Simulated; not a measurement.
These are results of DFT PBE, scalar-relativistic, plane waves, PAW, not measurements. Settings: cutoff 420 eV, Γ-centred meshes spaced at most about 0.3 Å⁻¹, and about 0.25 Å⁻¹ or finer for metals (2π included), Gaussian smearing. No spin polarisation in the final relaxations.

All energies are static (0 K, no zero-point motion).

Two relaxed structures of AlRh:

A.

```
CELL_PARAMETERS angstrom
2.68080 0.00000 0.00000
0.00000 2.68080 0.00000
0.00000 0.00000 4.77783
ATOMIC_POSITIONS crystal
Al 0.00000 0.00000 0.00000
Rh 0.00000 0.00000 0.50000
```

B.

```
CELL_PARAMETERS angstrom
3.94845 0.00000 0.00000
-1.97422 3.41946 0.00000
0.00000 0.00000 5.35120
ATOMIC_POSITIONS crystal
Al 0.33333 0.66667 0.87185
Al 0.66667 0.33333 0.12815
Rh 0.00000 0.00000 0.73147
Rh 0.00000 0.00000 0.26853
```

Question: Which would you expect to be lower, and how large is the difference?

Answer: B is lower, by 0.40 eV/atom. A has space group P4/mmm (No. 123), 17.2 Å³/atom and no gap on its mesh; B has space group P-3m1 (No. 164), 18.1 Å³/atom and no gap. Counting all near atoms (those within 1.25 times the shortest distance at each site; a plus sign parts nearer from farther groups), A has Al 2+4, Rh 2+4 and B has Al 3+3, Rh 4+1. The lower one is the more open, so pressure narrows the difference. Both come from invented guesses. A third cell relaxed alike, in Pm-3m (a Materials Project cell), lies 0.99 eV/atom below the lower of the two.

Cells relaxed within their symmetry can be saddle points.

Cost: 3 of the runs behind this (PBE cell relaxation; inputs of 2 to 4 atoms) needed 15 to 72 s of wall time each, on one thread of Intel Xeon Platinum 8259CL (Skylake/Cascade Lake). Launch command: `dft run input.yaml --threads 1 --pin off --max-ram 2560MiB --backend cpu --events-out ev --progress --plain --runs-dir out`. The hosts were shared, and the program was a development build.
